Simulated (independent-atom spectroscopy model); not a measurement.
SrCrO₃: X-ray fluorescence

Material: SrCrO₃, density 5.28 g/cm³ (from a DFT-relaxed cell). Simulated primary fluorescence of a thick homogeneous sample (Sherman equation, xraylib cascade cross sections); no secondary enhancement or detector response. Only a fixed set of main lines is modelled (Kα, Kβ; from Sc Lℓ, Lη, Lα, Lβ1-4,6,15, Lγ1-3; from Gd Mα and Mβ, which are rough), and Siegbahn partners within 80 eV are merged at their weighted mean. Lines under 1 keV or 0.3 % are left out.

Conditions: 8.048 keV photons, incidence 90°, take-off 30° from the surface.

```
energy (keV)  assignment  relative intensity  depth (μm)
       1.806    Sr Lα1,2                0.95        0.82
       1.872      Sr Lβ1                0.50        0.89
       5.412    Cr Kα1,2               100.0         3.8
       5.947    Cr Kβ1,3                15.5         4.6
```

The depth is the 1/e sampling depth of each line in this geometry.

Task: How do the shares of the listed intensity compare with the atomic fractions?

Result: Cr: 98.8 % of the intensity, 20.0 % of the atoms; Sr: 1.2 % of the intensity, 20.0 % of the atoms. Excitation, fluorescence yield and absorption in the matrix differ from line to line. No peak is listed for O (not excited, outside the range or under the cut).
